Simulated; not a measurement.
Runs of the program on SrCo2As2. Symmetry: I4/mmm, No. 139, tetragonal system. The conventional cell has a = 3.982 Å, b = 3.982 Å, c = 11.449 Å, α = 90.00°, β = 90.00°, γ = 90.00°. Sr (site symmetry 4/mmm) is surrounded by 8 As at 3.29 Å and 8 Co at 3.49 Å. As (site symmetry 4mm) is surrounded by 4 Co at 2.30 Å. Around Co (site symmetry -4m2) lie 4 As at 2.30 Å. The cell is a database's computed one.

| task | level | cell | smearing | points for each segment of the path | gap on the mesh (eV) | pressure (GPa) | moment (μB) | relaxed volume (Å³/atom) | largest force (eV/Å) |
| --- | --- | --- | --- | --- | --- | --- | --- | --- | --- |
| relaxation of cell and atoms | BLYP | relaxed | fermi-dirac 0.05 eV | - | - | 0.0 | 1.06 | (b) | - |
| band structure | BLYP | as given | fermi-dirac 0.05 eV | 14 | none | 7.5 | 1.09 | - | 0.79 |
| single point | PBE | as given | gaussian 0.012 eV | - | none | 2.1 | 1.16 | - | 0.56 |
| relaxation of cell and atoms | revPBE | relaxed | fermi-dirac 0.05 eV | - | - | 0.0 | 1.08 | (a) | - |

Alike in all rows: potentials or basis built-in PAW; spin collinear, ferromagnetic start; k mesh 9 × 9 × 9; cutoff (eV) 420.

Estimate the missing entries.

(a) 18.80; (b) 19.55.

Caveats: the PAW data sets come from PBE, with cores solved anew for the run's functional, which leaves a small shift of forces and pressure (some runs); the plane-wave basis is chosen anew once the cell has moved, so the energies of steps on either side of that aren't comparable (some runs).

A k mesh can miss the band edges, and the runs leave out spin-orbit coupling on As, Sr.

A gap of «none» marks a metal or a gap under the smearing width.

Wall time of the runs with 5 atoms in the input: PBE single point, 14 s; BLYP band structure, 30 s; revPBE cell relaxation, 67 s; BLYP cell relaxation, 93 s. They ran on 2 threads of Intel Xeon 6975P-C (Granite Rapids). Launch command: `dft run input.yaml --threads 2 --pin off --max-ram 5632MiB --backend cpu --events-out ev --progress --plain --runs-dir out`. The times give a sense of scale, and aren't a controlled comparison. The hosts were shared with other jobs. The program was a development build.
